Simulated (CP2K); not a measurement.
# C4H6 (Bicyclo[1.1.0]butane): PBE/DZVP-MOLOPT-SR-GTH (core potential)

Aim: the vertical ionisation energy of C4H6 (Bicyclo[1.1.0]butane) at PBE/DZVP-MOLOPT-SR-GTH (core potential), from 2 runs. 

The calculation is run with CP2K 2026.2.

**The experiment to reproduce.**

From NIST CCCBDB, for the gas: dipole moment 0.68 D.

How close the calculation comes is told below.

## 1. The molecule

C4H6 has 10 atoms, charge 0, and is taken as a singlet. SMILES: `C1C2CC12`. The coordinates come from a PBE0-D4/def2-TZVP relaxation.

Bond lengths: C1–C2 1.489 Å, C2–C3 1.489 Å, C1–C4 1.489 Å, C2–C4 1.478 Å, C3–C4 1.489 Å, C1–H5 1.086 Å, C1–H6 1.091 Å, C2–H7 1.078 Å, C3–H8 1.091 Å, C3–H9 1.086 Å, C4–H10 1.078 Å. Some angles: C1–C2–C3 98.3°, C1–C2–C4 60.3°, C3–C2–C4 60.3°, C2–C1–C4 59.5°, C2–C3–C4 59.5°, C1–C4–C2 60.3°, C1–C4–C3 98.3°, C2–C4–C3 60.3°, C1–C2–H7 130.1°, C3–C2–H7 130.1°.

## 2. A single-point energy at PBE/DZVP-MOLOPT-SR-GTH (core potential)

The input, mol.inp:

```
&GLOBAL
    PROJECT mol
    RUN_TYPE ENERGY
    PRINT_LEVEL MEDIUM
&END

&FORCE_EVAL
    METHOD QUICKSTEP
    &DFT
        BASIS_SET_FILE_NAME BASIS_MOLOPT
        POTENTIAL_FILE_NAME GTH_POTENTIALS
        CHARGE 0
        MULTIPLICITY 1
        # Quickstep
        &QS
            METHOD GPW
            EPS_DEFAULT 1.0E-10
        &END
        # plane-wave cutoff in Ry
        &MGRID
            CUTOFF 400
            REL_CUTOFF 50
            NGRIDS 4
        &END
        &POISSON
            PERIODIC NONE
            POISSON_SOLVER MULTIPOLE
        &END
        # SCF settings
        &SCF
            SCF_GUESS ATOMIC
            EPS_SCF 1.0E-06
            MAX_SCF 50
            &OT ON
                MINIMIZER DIIS
                PRECONDITIONER FULL_ALL
            &END
            &OUTER_SCF
                EPS_SCF 1.0E-06
                MAX_SCF 10
            &END
        &END
        # functional
        &XC
            &XC_FUNCTIONAL PBE
            &END
        &END
        &PRINT
            &MOMENTS
                PERIODIC F
                REFERENCE COM
                MAX_MOMENT 1
            &END
            &MO_CUBES
                NLUMO 3
                NHOMO -1
                WRITE_CUBE F
            &END
            &HIRSHFELD OFF
            &END
        &END
    &END
    &SUBSYS
        # box in angstrom
        &CELL
            ABC [angstrom] 9.7 10.1 10.4
            PERIODIC NONE
        &END
        &COORD
            UNIT bohr
            C     -0.9455434     1.7503399    -0.9566927
            C     -0.9072197    -1.0460957    -0.6421100
            C      0.4428006    -1.1609155     1.8246062
            C      1.4405193     0.4209365    -0.2784511
            H     -1.0981954     2.4692106    -2.8729506
            H     -1.8879498     2.9055673     0.4670080
            H     -1.3243012    -2.5233891    -1.9802440
            H     -0.3906253    -0.2341749     3.4666081
            H      1.4588119    -2.8927361     2.2496245
            H      3.2117029     0.3112379    -1.2773982
        &END
        &TOPOLOGY
            &CENTER_COORDINATES
            &END
        &END
        &KIND C
            BASIS_SET DZVP-MOLOPT-SR-GTH-q4
            POTENTIAL GTH-PBE-q4
        &END
        &KIND H
            BASIS_SET DZVP-MOLOPT-SR-GTH-q1
            POTENTIAL GTH-PBE-q1
        &END
    &END
&END
```

On the command line:

```bash
$ OMP_NUM_THREADS=1 cp2k.psmp -i mol.inp -o mol.out
```

What it wrote:

```text
CP2K| version string:                                       CP2K version 2026.2
[...]
 GLOBAL| Method name                                                        CP2K
[...]
 GLOBAL| Run type                                                         ENERGY
[...]
 DFT| Spin restricted Kohn-Sham (RKS) calculation                            RKS
 DFT| Multiplicity                                                             1
[...]
 DFT| Charge                                                                   0
[...]
 FUNCTIONAL| PBE:
 QS| Method:                                                                 GPW
[...]
 QS| Density cutoff [a.u.]:                                                200.0
[...]
 QS| Relative density cutoff [a.u.]:                                        25.0
[...]
                             - Atoms:                                         10
[...]
                             - Spherical basis functions:                     82
[...]
 Number of electrons:                                                         22
[...]
     1 OT DIIS     0.15E+00    1.2     0.21713860       -23.7631907088 -2.38E+01
[...]
    23 OT DIIS     0.15E+00    1.2     0.00000081       -26.2319156897 -6.46E-11
  *** SCF run converged in    23 steps ***
[...]
  Overlap energy of the core charge distribution:               0.00000230490046
  Self energy of the core charge distribution:                -61.80287546027719
  Core Hamiltonian energy:                                     19.88122731844415
  Hartree energy:                                              24.86375246478994
  Exchange-correlation energy:                                 -9.17402231756565
  Total energy:                                               -26.23191568970829
[...]
                     Mulliken Population Analysis
 #  Atom  Element  Kind  Atomic population                           Net charge
       1     C        1          4.168693                             -0.168693
       2     C        1          4.020988                             -0.020988
       3     C        1          4.168468                             -0.168468
       4     C        1          4.020651                             -0.020651
       5     H        2          0.928623                              0.071377
       6     H        2          0.936435                              0.063565
       7     H        2          0.945636                              0.054364
       8     H        2          0.936486                              0.063514
       9     H        2          0.928493                              0.071507
      10     H        2          0.945526                              0.054474
 # Total charge                             22.000000                 -0.000000
[...]
  Dipole moment [Debye]
    X=  0.2797631E+00 Y= -0.3241135E+00 Z= -0.4729583E+00  Total=      0.6379706
[...]
 WARNING : did not converge in ot_eigensolver
 number of iterations          299  exceeded maximum
 current gradient / target gradient   6.7993232649928481E-005  /    1.0000000000000001E-005
[...]
 HOMO - LUMO gap [eV] :    7.416571
 ENERGY| Total FORCE_EVAL ( QS ) energy [hartree]            -26.231915689708291
[...]
```

Wall time 31 s (1 thread of Arm Neoverse V1, shared host); peak memory 0.78 GiB.

## 3. The doublet cation at the same level

The input, calc.inp:

```
&GLOBAL
 PROJECT_NAME calc
 RUN_TYPE ENERGY
 PRINT_LEVEL MEDIUM
&END GLOBAL
&FORCE_EVAL
 METHOD QS
 &DFT
  BASIS_SET_FILE_NAME BASIS_MOLOPT
  POTENTIAL_FILE_NAME GTH_POTENTIALS
  CHARGE 1
  MULTIPLICITY 2
  SPIN_POLARIZED T
  &QS
   METHOD GPW
   EPS_DEFAULT 1.0E-10
  &END QS
  &MGRID
   CUTOFF 400
   REL_CUTOFF 50
   NGRIDS 4
  &END MGRID
  &POISSON
   PERIODIC NONE
   POISSON_SOLVER MULTIPOLE
  &END POISSON
  &SCF
   SCF_GUESS ATOMIC
   EPS_SCF 1.0E-06
   MAX_SCF 30
   &OT
    MINIMIZER DIIS
    PRECONDITIONER FULL_SINGLE_INVERSE
   &END OT
   &OUTER_SCF
    EPS_SCF 1.0E-06
    MAX_SCF 8
   &END OUTER_SCF
  &END SCF
  &XC
   &XC_FUNCTIONAL PBE
   &END XC_FUNCTIONAL
  &END XC
  &PRINT
   &MOMENTS
    PERIODIC F
    REFERENCE COM
    MAX_MOMENT 1
   &END MOMENTS
   &MO_CUBES
    NLUMO 3
    NHOMO -1
    WRITE_CUBE F
   &END MO_CUBES
   &HIRSHFELD OFF
   &END HIRSHFELD
  &END PRINT
 &END DFT
 &SUBSYS
  &CELL
   ABC 9.7 10.1 10.4
   PERIODIC NONE
  &END CELL
  &COORD
   C     -0.500360     0.926240    -0.506260
   C     -0.480080    -0.553570    -0.339790
   C      0.234320    -0.614330     0.965540
   C      0.762290     0.222750    -0.147350
   H     -0.581140     1.306650    -1.520300
   H     -0.999060     1.537560     0.247130
   H     -0.700790    -1.335320    -1.047900
   H     -0.206710    -0.123920     1.834450
   H      0.771970    -1.530770     1.190450
   H      1.699560     0.164700    -0.675970
  &END COORD
  &TOPOLOGY
   &CENTER_COORDINATES
   &END CENTER_COORDINATES
  &END TOPOLOGY
  &KIND C
   BASIS_SET DZVP-MOLOPT-SR-GTH-q4
   POTENTIAL GTH-PBE-q4
  &END KIND
  &KIND H
   BASIS_SET DZVP-MOLOPT-SR-GTH-q1
   POTENTIAL GTH-PBE-q1
  &END KIND
 &END SUBSYS
&END FORCE_EVAL
```

On the command line:

```bash
$ OMP_NUM_THREADS=1 cp2k.psmp -i calc.inp -o calc.out
```

What it wrote, cut to the lines that bear on the results:

```text
CP2K| version string:                                       CP2K version 2026.2
[...]
 GLOBAL| Method name                                                        CP2K
[...]
 GLOBAL| Run type                                                         ENERGY
[...]
 DFT| Spin unrestricted (spin-polarized) Kohn-Sham calculation               UKS
 DFT| Multiplicity                                                             2
[...]
 DFT| Charge                                                                   1
[...]
 FUNCTIONAL| PBE:
 QS| Method:                                                                 GPW
[...]
 QS| Density cutoff [a.u.]:                                                200.0
[...]
 QS| Relative density cutoff [a.u.]:                                        25.0
[...]
                             - Atoms:                                         10
[...]
                             - Spherical basis functions:                     82
[...]
 Number of electrons:                                                         11
[...]
     1 OT DIIS     0.80E-01    1.9     0.09581955       -23.4195990673 -2.34E+01
[...]
     8 OT DIIS     0.80E-01    2.1     0.00000088       -25.8959337023 -1.31E-09
  *** SCF run converged in     8 steps ***
[...]
  Overlap energy of the core charge distribution:               0.00000230490040
  Self energy of the core charge distribution:                -61.80287546027719
  Core Hamiltonian energy:                                     19.51550373873470
  Hartree energy:                                              25.22774355312321
  Exchange-correlation energy:                                 -8.83630783878538
  Total energy:                                               -25.89593370230424
[...]
                     Mulliken Population Analysis
 #  Atom  Element  Kind  Atomic population (alpha,beta) Net charge  Spin moment
       1     C        1         1.997437     1.995643     0.006920     0.001794
       2     C        1         2.131523     1.708270     0.160207     0.423253
       3     C        1         1.997327     1.995539     0.007134     0.001789
       4     C        1         2.131443     1.708024     0.160534     0.423419
[...]
  Dipole moment [Debye]
    X=  0.1500052E+00 Y= -0.1743178E+00 Z= -0.2554676E+00  Total=      0.3437324
[...]
 HOMO - LUMO gap [eV] :    2.220179
 ENERGY| Total FORCE_EVAL ( QS ) energy [hartree]            -25.895933702304244
[...]
```

Wall time 81 s (1 thread of Arm Neoverse V1, shared host); peak memory 0.99 GiB.

## 4. Outcome

At PBE/DZVP-MOLOPT-SR-GTH (core potential):

| quantity | value |
| --- | --- |
| singlet C4H6: total energy | -26.23192 Eh |
| singlet C4H6: dipole moment | 0.64 D |
| singlet C4H6: HOMO energy | -5.72 eV |
| singlet C4H6: LUMO energy | 1.70 eV |
| singlet C4H6: HOMO–LUMO gap | 7.42 eV |
| doublet cation: total energy | -25.89593 Eh |
| doublet cation: HOMO energy (highest over α and β) | -13.90 eV |
| doublet cation: LUMO energy (lowest over α and β) | -12.51 eV |
| doublet cation: ⟨S²⟩ | 0.757 |
| vertical ionisation energy (to the doublet cation) | 9.143 eV |

What this shows: Removing an electron at fixed nuclei costs 9.14 eV (211 kcal/mol). −ε(HOMO) before ionisation, 5.72 eV, is 3.42 eV below this ionisation energy. At PBE/DZVP-MOLOPT-SR-GTH: Experiment gives 0.68 D for the dipole moment (NIST CCCBDB), so the computed value is 0.04 D (6 %) too low.
